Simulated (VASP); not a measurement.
A run of VASP 6.6.1 is set up as follows.

INCAR

```
PREC = Accurate ; ENCUT = 520
EDIFF = 1E-6 ; ISMEAR = 0
SIGMA = 0.02 ; LREAL = False
LASPH = True ; NELM = 100
ALGO = Normal ; ISIF = 2
LWAVE = False ; LCHARG = False
GGA = CA ; NBANDS = 15
```

KPOINTS

```
Automatic mesh
0
Gamma
  6 6 6
```

File POSCAR:

```
RbCl
1.0
    3.7846844813      0.0000000000      0.0000000000
    0.0000000000      3.7846844813      0.0000000000
    0.0000000000      0.0000000000      3.7846844813
Rb Cl
1 1
Direct
    0.0000000000      0.0000000000      0.0000000000
    0.5000000000      0.5000000000      0.5000000000
```

Potentials or basis: VASP PAW LDA potentials, release 64 (Rb_sv, Cl).

The run is started by

```bash
$ cat potpaw_LDA.64/Rb_sv/POTCAR potpaw_LDA.64/Cl/POTCAR > POTCAR
$ mpirun -np 1 vasp_std > vasp.out
```

Task: Estimate the band gap on the k mesh.

Result: 5.12 eV, indirect (least direct gap 5.19 eV).

Task: What does it give for the pressure?

Result: 0.1 GPa.

A k mesh can miss the band edges.

The LDA single point behind this (2 atoms in its input) took 5.1 s (wall time) on one MPI rank of Intel Xeon 6975P-C (Granite Rapids). The host was shared, so the time is rough.
